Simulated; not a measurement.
# MnS (F-43m): notebook

One crystal, MnS, is run at these levels: r2SCAN+D3(BJ)+U, PBEsol+D4+U; tasks: electron localisation function, single point.

Everything below comes from runs of the program. Logs are shortened: lines on timing, memory, paths and dates and some standing lists are left out, and cuts for length are marked.

### 1 Starting point

The structure is cubic, space group F-43m (No. 216). Conventional cell: a = 4.947 Å, b = 4.947 Å, c = 4.947 Å, α = 90.00°, β = 90.00°, γ = 90.00°. Mn (site symmetry -43m) is surrounded by 4 S at 2.14 Å. S (site symmetry -43m) is surrounded by 4 Mn at 2.14 Å.

The cell is a database's computed one.

### 2 Electron localisation function, r2SCAN+D3(BJ)+U, collinear spin, program default start

Contents of input.yaml:

```yaml
crystal:
  lattice:
    - [0.0, 2.4734634191, 2.4734634191]
    - [2.4734634191, 0.0, 2.4734634191]
    - [2.4734634191, 2.4734634191, 0.0]
  atoms:
    - { symbol: Mn, position: [0.0, 0.0, 0.0] }
    - { symbol: S, position: [0.75, 0.75, 0.75] }
hamiltonian:
  xc: r2scan
  pseudopotentials: { kind: paw }
  dispersion: d3bj
  hubbard: { sites: [{ species: Mn, l: d, u_eff: 4.0 }] }
magnetization:
  spin_polarized: true
kpoints:
  mp_grid: { grid: [9, 9, 9] }
scf:
  occupations: { method: tetrahedron }
output:
  forces: true
  stress: true
  write_density: true
  write_potential: true
  elf: true
  volumetric_format: npy
```

Potentials or basis: built-in PAW.

Command:

```console
$ dft run input.yaml --threads 2 --pin off --max-ram 5632MiB --backend cpu --events-out ev --progress --plain --runs-dir out
```

What it wrote:

```text
Warning: output.forces, output.stress, relax.cell or npt_langevin: where a Kohn–Sham band that disperses or a degenerate level is filled in part under the method tetrahedron, the forces or the stress that this run publishes need not agree with its energy (scf.occupations.method in the input reference, under Limitations); prefer a smearing scheme for the forces or the stress
Warning: the engine holds no damping parameters fitted to this dispersion correction and functional, so the run takes those fitted to r2scan beside the three-body term, which d3bj leaves out (hamiltonian.dispersion, under Limitations)
Warning: RAYON_NUM_THREADS=2 ignored (pool sized by the plan → 2); use --threads N
Mn: projections on atomic orbitals take those of the free atom [Ne] 3s2 3p6 3d5 4s2, of charge +0.00 (hamiltonian.pseudopotentials.projection_atoms); the dataset's partial waves leave at most 9.0e-7 of an orbital's norm unspanned inside its sphere
S: projections on atomic orbitals take those of the free atom [Ne] 3s2 3p4, of charge +0.00 (hamiltonian.pseudopotentials.projection_atoms); the dataset's partial waves leave at most 1.6e-7 of an orbital's norm unspanned inside its sphere
band count auto-derived: 17 (N_el = 21.0; filled up to band 11; 15 by the electrons, moments and atoms)
Engine: dft, x86_64-unknown-linux-gnu
Pseudopotentials: kind: paw
Pseudopotential: Mn, paw, valence charge 15, recommended cutoff 500 eV (meta_gga), Mn.paw
Pseudopotential: S, paw, valence charge 6, recommended cutoff 500 eV (meta_gga), S.paw
Functional definition: r2SCAN
  parameter k0 = 0.174
  parameter k1 = 0.065
  parameter a1 = 4.9479
  exchange = r2scan_x(k0 = k0, k1 = k1, a1 = a1)
  correlation = r2scan_c
Crystal: 2 atoms, lattice volume = 30.265 Å³
Basis set: ecut = 500 eV, 749 PW (Γ), exchange–correlation on 108×108×108 points (64 copies of the dense FFT grid, shifted against one another)
Bands: 17, of which v1, the nominal top of the filled ones, is band 11 counted from 1 (10 counted from 0)
Symmetry: 24 space group operations
Space group: F-43m (ITA 216), of the structure as read, at distance tolerance 3.1e-5 Å
k-points: 35 of 729 (time reversal used)
Non-local potential: Mn, projectors of the file, l = 0: 3, l = 1: 2, l = 2: 3, l = 3: 1
Non-local potential: S, projectors of the file, l = 0: 2, l = 1: 2, l = 2: 2
PAW form: soft (Blöchl's): semilocal exchange-correlation on the pseudo side does not see the compensation charge
PAW frozen core: Mn, regenerated for the run's functional (the file was generated under x = pbe(κ = 0.804, μ = 0.2195149727645171), c = pbe(β = 0.06672455060314922))
PAW frozen core: S, regenerated for the run's functional (the file was generated under x = pbe(κ = 0.804, μ = 0.2195149727645171), c = pbe(β = 0.06672455060314922))
PAW one-centre angular grid: Mn, 590 points (default); XC on 160 Gauss nodes
PAW one-centre angular grid: S, 302 points (default); XC on 160 Gauss nodes
Initial density: superposition of atomic densities (chi_scale 0.1, normalization cell, long waves kept (reshape's long-wave potential 0.00 eV rms))
Initial wavefunctions: pseudopotential atomic-orbital guess
Functional: x = r2scan, c = r2scan; τ floored in thin density (d = 2e-4 eV/Å³)
SCF iter   1: F=—  HF=-4806.962969 eV  |F-HF|=—  |Δ(HF+E_count)|=         —  Δρ=9.37e-2 (↑9.37e-2 ↓9.37e-2)  dr2=1.15e1  dr2_τ=6.33e-2  dr2_m=0.00e0  M=0.000 μB ∫|m|=0.000 μB  β_m=0.30  ethr=3.10e-3  ⟨swp⟩=5.7  Hψ=3118  notcnv=0
preconditioner: auto → Kerker (q_TF=auto, 2.567 Å⁻¹)  [metal: no gap  n_scr=14 (ndim 8)  ℏωp=24.3 eV  f_vac=0.000]
spin=Collinear: Kerker preconditioning applied to the charge; magnetization (m = ρ↑ − ρ↓) channel mixes plain (no charge-response kernel on spin).
SCF iter   2: F=—  HF=-4802.741430 eV  |F-HF|=—  |Δ(HF+E_count)|=    4.22e0  Δρ=2.00e-1 (↑1.77e-1 ↓2.00e-1)  dr2=3.78e-1  dr2_τ=1.76e-1  dr2_m=9.73e0  M=3.437 μB ∫|m|=3.437 μB  ethr=3.10e-3  ⟨swp⟩=3.0  Hψ=1495  notcnv=0  defer=68
Mixer restart at iter 2: flushing history
SCF iter   3: F=—  HF=-4805.646369 eV  |F-HF|=—  |Δ(HF+E_count)|=         —  Δρ=4.01e-2 (↑2.14e-2 ↓4.01e-2)  dr2=3.62e-1  dr2_τ=2.78e-2  dr2_m=1.59e-1  M=3.276 μB ∫|m|=3.278 μB  β_m=0.30  ethr=1.80e-3  ⟨swp⟩=5.5  Hψ=3877  notcnv=0  defer=14
SCF iter   4: F=—  HF=-4806.916382 eV  |F-HF|=—  |Δ(HF+E_count)|=    1.27e0  Δρ=4.99e-2 (↑4.49e-2 ↓4.99e-2)  dr2=2.36e-1  dr2_τ=1.26e-2  dr2_m=5.63e-1  M=3.739 μB ∫|m|=3.740 μB  β_m=0.65  ethr=1.72e-3  ⟨swp⟩=2.5  Hψ=2244  notcnv=0  defer=129
SCF iter   5: F=—  HF=-4808.530864 eV  |F-HF|=—  |Δ(HF+E_count)|=    1.61e0  Δρ=5.26e-2 (↑5.26e-2 ↓4.93e-2)  dr2=1.33e-1  dr2_τ=1.13e-2  dr2_m=6.98e-1  M=4.290 μB ∫|m|=4.291 μB  β_m=0.82  ethr=1.12e-3  ⟨swp⟩=2.3  Hψ=1751  notcnv=0  defer=129
SCF iter   6: F=—  HF=-4809.314605 eV  |F-HF|=—  |Δ(HF+E_count)|=   7.84e-1  Δρ=2.98e-2 (↑2.98e-2 ↓1.64e-2)  dr2=6.06e-2  dr2_τ=2.06e-3  dr2_m=1.39e-1  M=4.791 μB ∫|m|=4.791 μB  β_m=0.91  ethr=6.33e-4  ⟨swp⟩=2.9  Hψ=2578  notcnv=0  defer=127
SCF iter   7: F=—  HF=-4809.332293 eV  |F-HF|=—  |Δ(HF+E_count)|=   1.77e-2  Δρ=9.32e-3 (↑9.23e-3 ↓9.32e-3)  dr2=5.05e-3  dr2_τ=5.15e-4  dr2_m=2.20e-2  M=4.863 μB ∫|m|=4.863 μB  β_m=0.83  ethr=2.89e-4  ⟨swp⟩=2.7  Hψ=2232  notcnv=0  defer=124
SCF iter   8: F=—  HF=-4809.350847 eV  |F-HF|=—  |Δ(HF+E_count)|=   1.86e-2  Δρ=4.03e-3 (↑4.03e-3 ↓2.62e-3)  dr2=3.79e-3  dr2_τ=5.46e-5  dr2_m=1.80e-3  M=4.893 μB ∫|m|=4.893 μB  β_m=0.92  ethr=2.40e-5  ⟨swp⟩=2.7  Hψ=2030  notcnv=0  defer=124
SCF iter   9: F=—  HF=-4809.356244 eV  |F-HF|=—  |Δ(HF+E_count)|=   5.40e-3  Δρ=5.29e-4 (↑3.67e-4 ↓5.29e-4)  dr2=1.29e-4  dr2_τ=1.97e-6  dr2_m=3.05e-5  M=4.888 μB ∫|m|=4.888 μB  β_m=0.96  ethr=1.81e-5  ⟨swp⟩=2.6  Hψ=2091  notcnv=0  defer=124
SCF iter  10: F=—  HF=-4809.356107 eV  |F-HF|=—  |Δ(HF+E_count)|=   1.37e-4  Δρ=3.81e-4 (↑3.81e-4 ↓2.01e-4)  dr2=2.82e-5  dr2_τ=3.84e-7  dr2_m=1.77e-5  M=4.892 μB ∫|m|=4.892 μB  β_m=0.98  ethr=6.14e-7  ⟨swp⟩=2.5  Hψ=1904  notcnv=0  defer=124
SCF iter  11: F=—  HF=-4809.356160 eV  |F-HF|=—  |Δ(HF+E_count)|=   5.35e-5  Δρ=1.05e-4 (↑9.59e-5 ↓1.05e-4)  dr2=1.36e-6  dr2_τ=6.52e-8  dr2_m=2.20e-6  M=4.892 μB ∫|m|=4.892 μB  β_m=0.93  ethr=1.34e-7  ⟨swp⟩=2.4  Hψ=1913  notcnv=0  defer=124
SCF iter  12: F=—  HF=-4809.356172 eV  |F-HF|=—  |Δ(HF+E_count)|=   1.13e-5  Δρ=3.78e-5 (↑3.78e-5 ↓2.21e-5)  dr2=3.94e-7  dr2_τ=3.23e-9  dr2_m=1.41e-7  M=4.892 μB ∫|m|=4.892 μB  β_m=0.97  ethr=6.48e-9  ⟨swp⟩=2.5  Hψ=2289  notcnv=0  defer=124
SCF iter  13: F=-4809.356160 eV  HF=-4809.356160 eV  |F-HF|=5.38e-9  |Δ(HF+E_count)|=   1.13e-5  Δρ=6.05e-6 (↑6.05e-6 ↓4.51e-6)  dr2=1.50e-8  dr2_τ=1.27e-10  dr2_m=4.86e-9  M=4.892 μB ∫|m|=4.892 μB  ethr=4.76e-10  ⟨swp⟩=8.1  Hψ=8149  notcnv=0
SCF 1 converged in 13 iterations: F = -4809.356160 eV  dr2 = 1.50e-8
this state was not tested for a lower state beside it, because cold or Methfessel-Paxton smearing, or corrected tetrahedra, fill the levels in a way that the test cannot read (fill_not_monotonic; see scf.lower_state_search)
SCF converged after 13 iterations
Magnetization: 4.8917 μB (12.9459 up, 8.0541 down)
Absolute magnetization: 4.8917 μB (∫|ρ↑−ρ↓|, with the PAW one-centre terms)
Spin contamination: 0.0322 ħ² per cell (⟨S²⟩ above its minimum at these occupations)
Per-site moments (μB) at R_I (Å): [(3.964563604221108, 0.8836088894622478), (0.11134066318463882, 0.8836088894622478)]
Free energy (F): -4809.356160 eV
Harris-Foulkes:  -4809.356160 eV  (|F-HF|=5.38e-9)
Internal energy: -4809.356017 eV  (E = F + TS)
E sigma→0 (E₀):  -4809.356160 eV
Entropy (-TS):   -0.000143 eV (-0.072 meV/atom)
Fermi energy:    12.987585 eV
--- Per-component energies (eV) ---
  E_band       = -290.537401
  E_kinetic    = 419.202789
  E_local      = -2446.767745  (includes V_loc(G=0)·N_el)
  E_nonlocal   = 282.667741
  E_hartree    = 1017.129219
  E_xc         = -204.950566
  E_vxc        = -260.618079  (∫ρ·V_xc dr)
  E_hubbard    = 0.965366  (on-site DFT+U / exact-exchange correction)
  E_vhub       = -8.805192  (the Hubbard potential's part of the band-sum identity)
  E_paw        = -1925.053955  (= ΣΔE_a)
  E_vpaw       = -326.003417  (= ΣTr[D̂ρ^β])
  E_aug_tail   = -0.000004  (compensation charges beyond the density's cutoff)
  E_vtau       = 15.524156  (kinetic-family band-sum trace: ∫τ·v_τ [+ j·A + Jᵃ·Aᵃ] dr)
  E_ewald      = -1951.705460
  E_disp       = -0.450593  (pairwise vdW)
  E_core_change = -0.392810  (= ΣΔE_core)
  E_smearing   = -0.000143  (= −TS)
  E_closure    = -0.000000  (closes the sum)
  Σ components = -4809.356160   (vs F -4809.356160, Δ=0.00e0)
--- Forces (eV/Å), atoms counted from 1 ---
  atom   1  Mn    -0.00000000     0.00000000     0.00000000
  atom   2  S      0.00000000     0.00000000    -0.00000000
  max |Σ_I F_I| component: 1.62e-17 eV/Å
--- Stress (GPa, compression-positive) ---
       63.039131       0.000000      -0.000000
        0.000000      63.039131       0.000000
       -0.000000       0.000000      63.039131
  P = ⅓ Tr σ = 63.0391 GPa (630.391 kbar)
--- Band table (eV; the first three rows and the last of 70) ---
  k-point 0 ↑: bands = ["-73.1449", "-40.6622", "-40.6622", "-40.6622", "-4.0887", "4.4611", "4.4611", "4.4611", "6.4481", "6.4481", "13.6458", "13.6458", "13.6458", "15.7349", "19.4113", "19.4113", "19.4113"]
  k-point 1 ↑: bands = ["-73.1447", "-40.6648", "-40.6626", "-40.6626", "-3.9586", "4.3961", "4.5211", "4.5211", "6.4333", "6.4333", "12.6145", "13.4197", "13.4197", "16.3997", "19.4501", "19.7035", "19.7035"]
  k-point 2 ↑: bands = ["-73.1444", "-40.6715", "-40.6637", "-40.6637", "-3.6138", "4.2889", "4.6568", "4.6568", "6.4368", "6.4368", "10.7595", "12.8779", "12.8779", "17.1482", "19.8385", "20.1578", "20.1578"]
  k-point 34 ↓: bands = ["-67.0764", "-34.6623", "-34.6527", "-34.6463", "-1.6498", "6.5212", "7.1377", "8.1448", "13.1794", "14.6500", "15.9781", "16.4160", "17.3526", "20.6259", "21.9577", "22.7675", "23.7803"]
Occupation matrices written to <dir>
```

It took 26 s on 2 threads of Intel Xeon at 2.50GHz (Skylake/Cascade Lake), shared host; peak memory 0.47 GiB.

What came out:

```yaml
Free_energy: -4809.3562 eV
Pressure: 63.0 GPa
Band_gap_on_the_k_mesh: none (metal or under the smearing width)
Net_moment: 4.89 μB per cell
Absolute_moment: 4.89 μB per cell
Site_moments: Mn +3.96; S +0.11 μB
```

Eigenvalues of the final occupation matrices:
| site | spin | trace | eigenvalues |
| --- | --- | --- | --- |
| site 1 | 1 | 4.92 | 0.98 0.98 0.98 0.99 0.99 |
| site 1 | 2 | 0.45 | 0.04 0.04 0.12 0.12 0.12 |

Caveat: the magnetic or orbital state may not be the lowest; the pressure on the cell as given is tens of GPa; a cell with one magnetic atom can't hold antiferromagnetic order, which such compounds often take; pairwise dispersion overbinds metals, which lowers pressure and volume; the PAW data sets come from PBE, with cores solved anew for the run's functional, which leaves a small shift of forces and pressure; with tetrahedron occupations forces and stress needn't match the slope of the energy; the dispersion damping was fitted for another functional or another form of the correction. The state reached can hang on the start; a lower one may exist.

### 3 Single point, PBEsol+D4+U, collinear spin, ferromagnetic start

Contents of input.yaml:

```yaml
crystal:
  lattice:
    - [0.0, 2.4734634191, 2.4734634191]
    - [2.4734634191, 0.0, 2.4734634191]
    - [2.4734634191, 2.4734634191, 0.0]
  atoms:
    - { symbol: Mn, position: [0.0, 0.0, 0.0], spin: 4.0 }
    - { symbol: S, position: [0.75, 0.75, 0.75] }
hamiltonian:
  xc: pbesol
  pseudopotentials: { kind: paw }
  dispersion: d4
  hubbard: { sites: [{ species: Mn, l: d, u_eff: 4.5 }] }
magnetization:
  spin_polarized: true
kpoints:
  mp_grid: { grid: [9, 9, 9] }
scf:
  occupations: { method: fermi_dirac, width: 0.1 }
output:
  forces: true
  stress: true
  eigenvalues: true
  write_density: true
  write_potential: true
  elf: true
  volumetric_format: npy
```

Potentials or basis: built-in PAW.

Command:

```console
$ dft run input.yaml --threads 2 --pin off --max-ram 5632MiB --backend cpu --events-out ev --progress --plain --runs-dir out
```

What it wrote:

```text
Warning: RAYON_NUM_THREADS=2 ignored (pool sized by the plan → 2); use --threads N
Mn: projections on atomic orbitals take those of the free atom [Ne] 3s2 3p6 3d5 4s2, of charge +0.00 (hamiltonian.pseudopotentials.projection_atoms); the dataset's partial waves leave at most 9.0e-7 of an orbital's norm unspanned inside its sphere
S: projections on atomic orbitals take those of the free atom [Ne] 3s2 3p4, of charge +0.00 (hamiltonian.pseudopotentials.projection_atoms); the dataset's partial waves leave at most 1.6e-7 of an orbital's norm unspanned inside its sphere
Engine: dft, x86_64-unknown-linux-gnu
Pseudopotentials: kind: paw
Pseudopotential: Mn, paw, valence charge 15, recommended cutoff 420 eV (normal), Mn.paw
Pseudopotential: S, paw, valence charge 6, recommended cutoff 420 eV (normal), S.paw
Functional definition: PBEsol
  exchange = pbesol_x
  correlation = pbesol_c
Crystal: 2 atoms, lattice volume = 30.265 Å³
Basis set: ecut = 420 eV, 609 PW (Γ), exchange–correlation on 48×48×48 points (8 copies of the dense FFT grid, shifted against one another)
Bands: 17, of which v1, the nominal top of the filled ones, is band 11 counted from 1 (10 counted from 0)
Symmetry: 24 space group operations
Space group: F-43m (ITA 216), of the structure as read, at distance tolerance 3.1e-5 Å
Magnetic group: BNS 216.74 (UNI 1576), of the structure as read, at distance tolerance 3.1e-5 Å
k-points: 35 of 729 (time reversal used)
Non-local potential: Mn, projectors of the file, l = 0: 3, l = 1: 2, l = 2: 3, l = 3: 1
Non-local potential: S, projectors of the file, l = 0: 2, l = 1: 2, l = 2: 2
PAW form: soft (Blöchl's): semilocal exchange-correlation on the pseudo side does not see the compensation charge
PAW frozen core: Mn, regenerated for the run's functional, and the local potential with it (the file was generated under x = pbe(κ = 0.804, μ = 0.2195149727645171), c = pbe(β = 0.06672455060314922))
[... 39 lines left out ...]
  E_local      = -2442.911083  (includes V_loc(G=0)·N_el)
  E_nonlocal   = 280.599145
  E_hartree    = 1012.311322
  E_xc         = -211.897443
  E_vxc        = -236.251737  (∫ρ·V_xc dr)
  E_hubbard    = 1.462502  (on-site DFT+U / exact-exchange correction)
  E_vhub       = -9.385755  (the Hubbard potential's part of the band-sum identity)
  E_paw        = -1858.274331  (= ΣΔE_a)
  E_vpaw       = -306.545030  (= ΣTr[D̂ρ^β])
  E_aug_tail   = -0.000008  (compensation charges beyond the density's cutoff)
  E_ewald      = -1951.705460
  E_disp       = -0.540941  (pairwise vdW)
  E_core_change = 0.231600  (= ΣΔE_core)
  E_smearing   = -0.024351  (= −TS)
  E_closure    = 0.000000  (closes the sum)
  Σ components = -4752.118907   (vs F -4752.118907, Δ=0.00e0)
--- Forces (eV/Å), atoms counted from 1 ---
  atom   1  Mn    -0.00000000     0.00000000     0.00000000
  atom   2  S      0.00000000     0.00000000     0.00000000
  max |Σ_I F_I| component: 1.62e-17 eV/Å
--- Stress (GPa, compression-positive) ---
       49.663820       0.000000      -0.000000
        0.000000      49.663820       0.000000
       -0.000000       0.000000      49.663820
  P = ⅓ Tr σ = 49.6638 GPa (496.638 kbar)
--- Band table (eV; the first three rows and the last of 70) ---
  k-point 0 ↑: bands = ["-69.2504", "-38.1575", "-38.1575", "-38.1575", "-3.4276", "4.8366", "4.8366", "4.8366", "6.7137", "6.7137", "13.7437", "13.7437", "13.7437", "15.1798", "18.9874", "18.9874", "18.9874"]
  k-point 1 ↑: bands = ["-69.2502", "-38.1602", "-38.1579", "-38.1579", "-3.3001", "4.7591", "4.8947", "4.8947", "6.6976", "6.6976", "12.7001", "13.5224", "13.5224", "15.8689", "19.0103", "19.2734", "19.2734"]
  k-point 2 ↑: bands = ["-69.2499", "-38.1670", "-38.1590", "-38.1590", "-2.9621", "4.6196", "5.0229", "5.0229", "6.7016", "6.7016", "10.9177", "12.9917", "12.9917", "16.6165", "19.3304", "19.7342", "19.7342"]
  k-point 34 ↓: bands = ["-64.8313", "-33.8495", "-33.8418", "-33.8357", "-1.1328", "6.6051", "7.1961", "8.1977", "12.4156", "13.8079", "15.0420", "15.4142", "16.3451", "19.7177", "21.0474", "21.8133", "22.8475"]
Occupation matrices written to <dir>
```

rho_z.tsv:

```text
# z_ang	rho[e/angstrom^3]	rho_spin[e/angstrom^3]
# format = dft-planar-average/11
# lattice	0.000000000	2.473463419	2.473463419
# lattice	2.473463419	0.000000000	2.473463419
# lattice	2.473463419	2.473463419	0.000000000
# sites	2
# site	25	0.000000000	0.000000000	0.000000000
# site	16	3.710195129	3.710195129	3.710195129
0.000000	1.826651e0	4.778533e-1
0.145750	1.659454e0	4.455566e-1
0.291500	1.318371e0	3.651013e-1
0.437251	9.244775e-1	2.678140e-1
0.583001	5.885920e-1	1.810209e-1
0.728751	3.613279e-1	1.171338e-1
[... 16 lines left out ...]
3.206505	1.514501e0	3.607430e-1
3.352255	1.763654e0	4.455569e-1
```

v_z.tsv:

```text
# z_ang	v_es[eV]	v_tot_up[eV]	v_tot_dn[eV]
# format = dft-planar-average/11
# xc	pbesol
# density_cutoff_ev	1680
# datasets	Mn=:simpson_from_first_knot:soft:shift=-858434	S=:simpson_from_first_knot:soft:shift=-322627
# lattice	0.000000000	2.473463419	2.473463419
# lattice	2.473463419	0.000000000	2.473463419
# lattice	2.473463419	2.473463419	0.000000000
# sites	2
# site	25	0.000000000	0.000000000	0.000000000
# site	16	3.710195129	3.710195129	3.710195129
0.000000	-5.146073e-1	-1.432741e1	-1.331730e1
0.145750	1.009003e0	-1.230805e1	-1.120286e1
0.291500	2.579743e0	-1.007791e1	-8.846797e0
0.437251	4.304929e0	-7.570372e0	-6.198592e0
0.583001	6.255395e0	-4.786308e0	-3.302565e0
0.728751	8.321863e0	-1.896219e0	-3.664087e-1
[... 16 lines left out ...]
3.206505	-2.664937e0	-1.689376e1	-1.595631e1
3.352255	-1.856860e0	-1.596507e1	-1.500847e1
```

Run time: 18 s. Hardware: 2 threads of Intel Xeon at 2.50GHz (Skylake/Cascade Lake), shared host; peak memory 0.36 GiB.

Results:

- Free energy: -4752.1189 eV
- Pressure: 49.7 GPa
- Band gap on the k mesh: none (metal or under the smearing width)
- Net moment: 4.60 μB per cell
- Absolute moment: 4.60 μB per cell
- Site moments: Mn +3.76; S +0.07 μB

Eigenvalues of the final occupation matrices:
| site | spin | trace | eigenvalues |
| --- | --- | --- | --- |
| site 1 | 1 | 4.86 | 0.96 0.96 0.96 0.99 0.99 |
| site 1 | 2 | 0.61 | 0.05 0.05 0.17 0.17 0.17 |

Caveat: the magnetic or orbital state may not be the lowest; the pressure on the cell as given is tens of GPa; a cell with one magnetic atom can't hold antiferromagnetic order, which such compounds often take; pairwise dispersion overbinds metals, which lowers pressure and volume; the PAW data sets come from PBE, with cores solved anew for the run's functional, which leaves a small shift of forces and pressure. The state reached can hang on the start; a lower one may exist.
